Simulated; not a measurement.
input.yaml

```yaml
crystal:
  lattice:
    - [1.8473006562, 1.0665395311, 4.6115250083]
    - [-1.8473006562, 1.0665395311, 4.6115250083]
    - [0.0, -2.1330790623, 4.6115250083]
  atoms:
    - { symbol: In, position: [0.5, 0.5, 0.5] }
    - { symbol: Hg, position: [0.0, 0.0, 0.0] }
basis:
  ecutwfc: 420
kpoints:
  mp_grid: { grid: [12, 12, 12] }
  band_path:
    path:
      - [[0.0, 0.0, 0.0], [0.5, 0.5, 0.5], [0.79767398, 0.20232602, 0.5]]
      - [[0.5, -0.20232602, 0.20232602], [0.5, 0.0, 0.0], [0.0, 0.0, 0.0], [0.35116301, -0.35116301, 0.0]]
      - [[0.64883699, 0.0, 0.35116301], [0.5, 0.0, 0.5], [0.0, 0.0, 0.0]]
    npoints: 10
hamiltonian:
  xc: pbe
scf:
  occupations: { method: gaussian, width: 0.1 }
output:
  forces: true
  stress: true
  eigenvalues: true
  populations: true
  dos: { projected: true, de: 0.02 }
  bader: false
  write_density: true
  write_potential: true
  elf: true
  volumetric_format: npy
magnetization:
  noncollinear: true
  spin_orbit: true
```

Command:
```bash
dft run input.yaml --threads 1 --pin off --max-ram 2560MiB --backend cpu --events-out ev --progress --plain --runs-dir out
```

Method: DFT PBE, spin-orbit coupling, plane waves, PAW.

From the run's log, abridged:

```
Pseudopotentials: kind: paw_fr
Pseudopotential: In, paw_fr, valence charge 13, recommended cutoff 420 eV (normal)#standard-fr
Pseudopotential: Hg, paw_fr, valence charge 20, recommended cutoff 420 eV (normal)#standard-fr
Functional definition: PBE
non-collinear run that drives no moment, with spin-orbit: no starting moment large enough to seed its density (crystal.atoms[].spin), no starting occupations that ask for one, no magnetisation constraint and no magnetic field, so the semilocal B_xc is pinned to zero
Crystal: 2 atoms, lattice volume = 54.514 Å³
Basis set: ecut = 420 eV, 1065 PW (Γ), exchange–correlation on 72×72×72 points (8 copies of the dense FFT grid, shifted against one another)
Bands: 42, of which v1, the nominal top of the filled ones, is band 33 counted from 1 (32 counted from 0)
Symmetry: 12 space group operations + 12 with time reversal
Magnetic group: BNS 166.98 (UNI 1328), of the structure as read, at distance tolerance 3.8e-5 Å
k-points: 189 of 1728
Projection manifold: j_resolved (fully-relativistic pseudo-atomic orbitals)
Initial density: superposition of atomic densities (chi_scale 0.1, normalization cell, long waves kept (reshape's long-wave potential 0.00 eV rms))
Initial wavefunctions: pseudopotential atomic-orbital guess
Functional: x = pbe(κ = 0.804, μ = 0.21951497), c = pbe(β = 0.06672455)
SCF iter   1: F=—  HF=-19454.254581 eV  |F-HF|=—  |Δ(HF+E_count)|=         —  Δρ=3.73e-2  dr2=1.36e0  dr2_m=0.00e0 (ungated) ethr=3.10e-3  |M|=0.00e0 ∫|m|=0.00e0 μB  |m|>n=0.0e0 m-floor=0.0e0 τ_xc=0.0e0  β_m=0.30  ⟨swp⟩=8.1  Hψ=19121  notcnv=0  defer=14
spin=Noncollinear: Kerker preconditioning applied to the charge; magnetization (m_x, m_y, m_z) channels mix plain (no charge-response kernel on spin).
SCF iter   2: F=—  HF=-19454.051884 eV  |F-HF|=—  |Δ(HF+E_count)|=   2.03e-1  Δρ=2.44e-2  dr2=6.61e-1  dr2_m=0.00e0 (ungated) ethr=3.10e-3  |M|=0.00e0 ∫|m|=0.00e0 μB  |m|>n=0.0e0 m-floor=0.0e0 τ_xc=0.0e0  β_m=0.59  ⟨swp⟩=1.6  Hψ=4927  notcnv=0  defer=306
SCF iter   3: F=—  HF=-19453.869217 eV  |F-HF|=—  |Δ(HF+E_count)|=   1.83e-1  Δρ=6.59e-3  dr2=3.61e-2  dr2_m=0.00e0 (ungated) ethr=2.00e-3  |M|=0.00e0 ∫|m|=0.00e0 μB  |m|>n=0.0e0 m-floor=0.0e0 τ_xc=0.0e0  β_m=0.79  ⟨swp⟩=2.1  Hψ=5625  notcnv=0  defer=596
SCF iter   4: F=—  HF=-19453.862256 eV  |F-HF|=—  |Δ(HF+E_count)|=   6.96e-3  Δρ=1.51e-3  dr2=2.96e-3  dr2_m=0.00e0 (ungated) ethr=1.09e-4  |M|=0.00e0 ∫|m|=0.00e0 μB  |m|>n=0.0e0 m-floor=0.0e0 τ_xc=0.0e0  β_m=0.85  ⟨swp⟩=2.4  Hψ=7615  notcnv=0  defer=612
SCF iter   5: F=—  HF=-19453.861605 eV  |F-HF|=—  |Δ(HF+E_count)|=   6.51e-4  Δρ=5.69e-4  dr2=4.12e-4  dr2_m=0.00e0 (ungated) ethr=8.96e-6  |M|=0.00e0 ∫|m|=0.00e0 μB  |m|>n=0.0e0 m-floor=0.0e0 τ_xc=0.0e0  β_m=0.90  ⟨swp⟩=2.1  Hψ=5299  notcnv=0  defer=612
SCF iter   6: F=—  HF=-19453.861544 eV  |F-HF|=—  |Δ(HF+E_count)|=   6.07e-5  Δρ=2.23e-4  dr2=5.16e-5  dr2_m=0.00e0 (ungated) ethr=1.25e-6  |M|=0.00e0 ∫|m|=0.00e0 μB  |m|>n=0.0e0 m-floor=0.0e0 τ_xc=0.0e0  β_m=0.95  ⟨swp⟩=2.8  Hψ=5848  notcnv=0  defer=612
SCF iter   7: F=—  HF=-19453.861591 eV  |F-HF|=—  |Δ(HF+E_count)|=   4.72e-5  Δρ=5.16e-5  dr2=1.37e-6  dr2_m=0.00e0 (ungated) ethr=1.56e-7  |M|=0.00e0 ∫|m|=0.00e0 μB  |m|>n=0.0e0 m-floor=0.0e0 τ_xc=0.0e0  β_m=0.98  ⟨swp⟩=2.4  Hψ=5361  notcnv=0  defer=612
SCF iter   8: F=—  HF=-19453.861592 eV  |F-HF|=—  |Δ(HF+E_count)|=   1.31e-6  Δρ=1.66e-5  dr2=1.41e-7  dr2_m=0.00e0 (ungated) ethr=4.14e-9  |M|=0.00e0 ∫|m|=0.00e0 μB  |m|>n=0.0e0 m-floor=0.0e0 τ_xc=0.0e0  β_m=0.99  ⟨swp⟩=2.0  Hψ=4995  notcnv=0  defer=612
SCF iter   9: F=-19453.861593 eV  HF=-19453.861593 eV  |F-HF|=2.04e-10  |Δ(HF+E_count)|=   7.72e-8  Δρ=4.28e-6  dr2=9.51e-9  dr2_m=0.00e0 (ungated) ethr=3.03e-10  |M|=0.00e0 ∫|m|=0.00e0 μB  |m|>n=0.0e0 m-floor=0.0e0 τ_xc=0.0e0  ⟨swp⟩=14.0  Hψ=26364  notcnv=0
SCF 1 converged in 9 iterations: F = -19453.861593 eV  dr2 = 9.51e-9
SCF converged after 9 iterations
Magnetization: |M| = 0.0000 μB, M = (+0.0000, +0.0000, +0.0000) μB
Absolute magnetization: 0.0000 μB (∫|m|)
  site 0: m = (+0.0000, +0.0000, +0.0000) μB, |m| = 0.0000 μB  (R = 1.30 Å)
  site 1: m = (+0.0000, +0.0000, +0.0000) μB, |m| = 0.0000 μB  (R = 1.30 Å)
Free energy (F): -19453.861593 eV
Harris-Foulkes:  -19453.861593 eV  (|F-HF|=2.04e-10)
Internal energy: -19453.857359 eV  (E = F + TS)
E sigma→0 (E₀):  -19453.859476 eV
Entropy (-TS):   -0.004234 eV (-2.117 meV/atom)
Fermi energy:    11.080418 eV
--- Per-component energies (eV) ---
  E_band       = -484.936983
  E_kinetic    = 845.048015
  E_local      = -4001.706132  (includes V_loc(G=0)·N_el)
  E_nonlocal   = 422.445620
  E_hartree    = 1672.910250
  E_xc         = -436.855643
  E_vxc        = -362.729824  (∫ρ·V_xc dr)
  E_paw        = -14128.487978  (= ΣΔE_a)
  E_vpaw       = -733.819335  (= ΣTr[D̂ρ^β])
  E_aug_tail   = 0.000897  (compensation charges beyond the density's cutoff)
  E_ewald      = -3827.212389
  E_smearing   = -0.004234  (= −TS)
--- Forces (eV/Å), atoms counted from 1 ---
  atom   1  In     0.00000000     0.00000000     0.00000000
  atom   2  Hg     0.00000000     0.00000000     0.00000000
--- Stress (GPa, compression-positive) ---
       -0.418732       0.000000       0.000000
        0.000000      -0.418732       0.000000
        0.000000       0.000000      -1.102190
  P = ⅓ Tr σ = -0.6466 GPa (-6.466 kbar)
--- Band table (eV; the first three rows and the last of 189) ---
  k-point 0: bands = ["-103.7029", "-103.7029", "-65.7734", "-65.7734", "-47.5083", "-47.5083", "-47.4786", "-47.4786", "-4.0006", "-4.0006", "-3.9826", "-3.9826", "-3.1669", "-3.1669", "-3.1397", "-3.1397", "-3.1103", "-3.1103", "2.1958", "2.1958", "3.0933", "3.0933", "3.1209", "3.1209", "4.7968", "4.7968", "4.9013", "4.9013", "5.0542", "5.0542", "10.0903", "10.0903", "10.9029", "10.9029", "16.7791", "16.7791", "17.5106", "17.5106", "19.9271", "19.9271", "20.6341", "20.6341"]
  k-point 1: bands = ["-103.7029", "-103.7029", "-65.7734", "-65.7734", "-47.5084", "-47.5084", "-47.4788", "-47.4788", "-3.9982", "-3.9982", "-3.9814", "-3.9814", "-3.1633", "-3.1633", "-3.1371", "-3.1371", "-3.1115", "-3.1115", "2.3037", "2.3037", "3.0999", "3.0999", "3.1240", "3.1240", "4.7966", "4.7966", "4.9091", "4.9091", "5.0316", "5.0316", "10.0394", "10.0394", "11.1562", "11.1562", "16.1585", "16.1585", "17.1293", "17.1293", "19.3854", "19.3854", "20.1342", "20.1342"]
  k-point 2: bands = ["-103.7029", "-103.7029", "-65.7735", "-65.7735", "-47.5085", "-47.5085", "-47.4795", "-47.4795", "-3.9925", "-3.9925", "-3.9778", "-3.9778", "-3.1557", "-3.1557", "-3.1294", "-3.1294", "-3.1120", "-3.1120", "2.6038", "2.6038", "3.1038", "3.1038", "3.1630", "3.1630", "4.7955", "4.7955", "4.9177", "4.9177", "5.0014", "5.0014", "9.9766", "9.9766", "11.7674", "11.7674", "14.6045", "14.6045", "16.7141", "16.7141", "18.0868", "18.0868", "19.3427", "19.3427"]
  k-point 188: bands = ["-103.7029", "-103.7029", "-65.7734", "-65.7734", "-47.5083", "-47.5083", "-47.4786", "-47.4786", "-3.9946", "-3.9946", "-3.9695", "-3.9695", "-3.1566", "-3.1566", "-3.1249", "-3.1249", "-3.0942", "-3.0942", "3.0439", "3.0439", "3.0820", "3.0820", "4.0816", "4.0816", "4.2929", "4.2929", "4.8519", "4.8519", "5.0061", "5.0061", "5.0225", "5.0225", "17.8091", "17.8091", "18.1719", "18.1719", "18.3272", "18.3272", "19.2858", "19.2858", "19.5983", "19.5983"]
--- Löwdin populations: 2 sites ---
  site symbol q [e]
     0     In     13.6920
     1     Hg     19.1465
  spilling = 0.004893 (of n_electrons = 33.000000)
```

Self-consistency was reached.

The run took 94 s on 1 thread of Arm Neoverse V2 (shared host), peak memory 0.88 GiB.